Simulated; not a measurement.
Two states of EuSbAu

```
Sb Au Eu
1.0
     4.68710    0.00000    0.00000
    -2.34355    4.05914    0.00000
     0.00000    0.00000    8.51889
Sb Au Eu
2 2 2
Direct
  0.33330 0.66670 0.25000
  0.66660 0.33330 0.75000
  0.33330 0.66670 0.75000
  0.66660 0.33330 0.25000
  0.00000 0.00000 0.00000
  0.00000 0.00000 0.50000
```

Level: PBE; 420 eV; 6×6×3 Γ-centred mesh; fermi-dirac occupations (width 0.1 eV); the program, fixed geometry.

State A: Eu5 up, Eu6 up (collinear spin). State B: Eu5 up, Eu6 down (collinear spin).

Q: Which state is lower, and how do they differ?

A: State A is lower by 4.0 meV an atom at zero smearing. So small a gap isn't resolved on this mesh where a state is a metal.

| state | free energy (meV/atom) | largest moment in a small sphere (μB) | net moment (μB/cell) | gap on mesh (eV) | pressure (GPa) | largest force (eV/Å) |
| --- | --- | --- | --- | --- | --- | --- |
| A | 0.0 | 6.83 | 13.96 | metal | 0.9 | 0.00 |
| B | 3.9 | 6.82 | 0.00 | metal | 1.0 | 0.00 |

Origin: a database entry at a rescaled volume. Caveats: f shells without a U or exact exchange are poorly placed.

Time and hardware: of two timed runs behind this (inputs of 6 atoms), the shorter took 3 min of wall time and the longer 3.8 min, on one thread (processor not recorded). The program was a development build.
